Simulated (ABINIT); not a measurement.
Set up this calculation in ABINIT 10.8.3 (patched build), as the native input.

| Property | Result |
| --- | --- |
| Task | single point |
| Functional | PBE |
| Potentials or basis | JTH PAW PBE v2.0 |
| Cutoff | 435 eV |
| k mesh | 8 × 8 × 4 |
| Occupations | fermi-dirac, width 0.05 eV |
| Spin | no spin polarisation |
| Fine-grid cutoff | 870.764 eV |
| Exchange and correlation inside the PAW spheres | full angular mesh (pawxcdev 0, this build's default; the released program takes 1) |

Crystal: NbTe2.

```xyz
3
Lattice="3.7205 0.0000 0.0000 -1.8602 3.2220 0.0000 0.0000 0.0000 7.1483" Properties=species:S:1:pos:R:3 pbc="T T T"
Te   -0.0150    2.1802    1.7953
Te    1.8760    1.1064    5.2983
Nb    0.0185    0.0105   -0.0004
```

The cell comes from a database or a generator and needn't be the stable form of this composition.

The cell isn't the ideal one: atoms moved at random, drawn with an rms of 0.05 Å.

The input as run:

run.abi

```
pp_dirpath "./"
pseudos "Te.GGA_PBE-JTH.xml, Nb.GGA_PBE-JTH.xml"

acell 3.7204640793 3.7204640792 7.1482664684 Angstrom
rprim
     1.0000000000     0.0000000000     0.0000000000
    -0.5000000000     0.8660254038     0.0000000000
     0.0000000000     0.0000000000     1.0000000000
ntypat 2
znucl 52 41
natom 3
typat 1 1 2
xred
     0.3342870000     0.6766620000     0.2511570000
     0.6759410000     0.3433960000     0.7412000000
     0.0065970000     0.0032740000    -0.0000560000
chkprim 0
chksymtnons 0
tolsym 1.0e-6

ecut 16.0
pawecutdg 32.0

kptopt 1
ngkpt 8 8 4
nshiftk 1
shiftk 0.0 0.0 0.0

ixc 11

nband 17
occopt 3
tsmear 0.00183747

nstep 100
tolvrs 1.0e-9

iomode 3
prtwf 0
prteig 0
prtebands 0
prtden 1
prtvha 1
prtvclmb 1
prtpot 1
```

Potentials or basis: JTH PAW PBE v2.0.

Launch:

```console
$ abinit run.abi > log 2>&1
```

Results of the run:

The pressure is -0.3 GPa and the largest force is 0.477 eV/Å. The band gap on the k mesh is none (metal or under the smearing width). The valence electrons inside the program's atomic spheres are Te 3.16, 3.14; Nb 10.07.

It took 2.1 min on 1 thread of Arm Neoverse V2, on a shared host, peak memory 0.23 GiB.
